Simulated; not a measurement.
# SiNi3 (Pm-3m): equation of state

Aim: energy against volume of SiNi3 in PBEsol, for its equilibrium volume and stiffness.

Everything below comes from runs of the program. Logs are shortened: lines on timing, memory, paths and dates and some standing lists are left out, and cuts for length are marked.

### 1 The crystal as given

Symmetry: Pm-3m, No. 221, cubic system. The conventional cell has a = 3.542 Å, b = 3.542 Å, c = 3.542 Å, α = 90.00°, β = 90.00°, γ = 90.00°. Ni (site symmetry 4/mmm) has 8 Ni at 2.50 Å and 4 Si at 2.50 Å as nearest neighbours. Si (site symmetry m-3m) is surrounded by 12 Ni at 2.50 Å.

### 2 Equation of state, PBEsol, collinear spin, ferromagnetic start

Potentials or basis: all-electron LAPW, scalar-relativistic.

No new run: the results of the series are fitted here.

Results:

| Item | Value |
| --- | --- |
| Equilibrium volume | 10.36 Å³/atom (rough: see the caveat) |
| Bulk modulus | 241 GPa (rough) |

Energy against volume, from the lowest point:
```csv
volume (Å³/atom),energy (meV/atom)
10.443,0.00
10.665,5.75
10.887,17.55
11.109,34.71
11.331,56.58
11.554,82.63
11.776,112.35
```

Caveat: the minimum lies near or beyond the end of the volumes run; the starting moments weren't kept.

Time and hardware: the PBEsol equation of state behind this (4 atoms in its input) took 2.2 min on 4 threads of Arm Neoverse V1. The host was shared with other jobs. The program was a development build.
